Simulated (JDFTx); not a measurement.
Crystal: InP.

```
In P
1.0
     4.16811    0.00000    0.00000
    -2.08406    3.60969    0.00000
     0.00000    0.00000    6.83999
In P
2 2
Direct
  0.33333 0.66667 0.00020
  0.66667 0.33333 0.50020
  0.33333 0.66667 0.37480
  0.66667 0.33333 0.87480
```

Measurements of this composition are mostly on another form, of space group No. 216.

```yaml
Program: JDFTx 1.7.0 (patched build)
Task: single point
Functional: PBE
Potentials_or_basis: PseudoDojo-SR-PBE-0.5-standard
Cutoff: 952 eV
Density_cutoff: 7619 eV
k_mesh: 7 × 7 × 4
Occupations: fermi-dirac, width 0.05 eV
Spin: no spin polarisation
```

On this cell: pressure 1.8 GPa; largest force under 0.003 eV/Å; band gap on the k mesh 0.65 eV, direct.

The same run follows on a disturbed copy (atoms moved at random, drawn with an rms of 0.05 Å):

```xyz
4
Lattice="4.1681 0.0000 0.0000 -2.0841 3.6097 0.0000 0.0000 0.0000 6.8400" Properties=species:S:1:pos:R:3 pbc="T T T"
In   -0.0398    2.3966    0.0715
In    2.0847    1.1648    3.4281
P     0.0456    2.3995    2.5483
P     2.0917    1.2468    5.9965
```

Q: What does the disturbed cell give?

A: The energy moves by +15.4 meV/atom; pressure 2.0 GPa; largest force 0.931 eV/Å; band gap on the k mesh 0.55 eV, direct.

Forces in eV/Å, atoms in the order of the input:
```
In   0.377  0.371 -0.766
In   0.318  0.245  0.118
P   -0.324 -0.210  0.616
P   -0.371 -0.406  0.032
```

Stress tensor (GPa, compression positive):
```
 1.63 -0.03  0.79
-0.03  1.08  0.62
 0.79  0.62  3.18
```

Caveats: the empty levels aren't tightly converged; spin-orbit coupling is left out, which moves the levels of the heavy elements.

Run times: of two timed runs behind this (PBE single point; inputs of 4 atoms), the shorter took 4.8 min of wall time and the longer 20 min, on one thread of Arm Neoverse V2. Launch command: `jdftx -c 1 -i InP.in -o InP.out`. The hosts were shared with other jobs, which can slow a run.
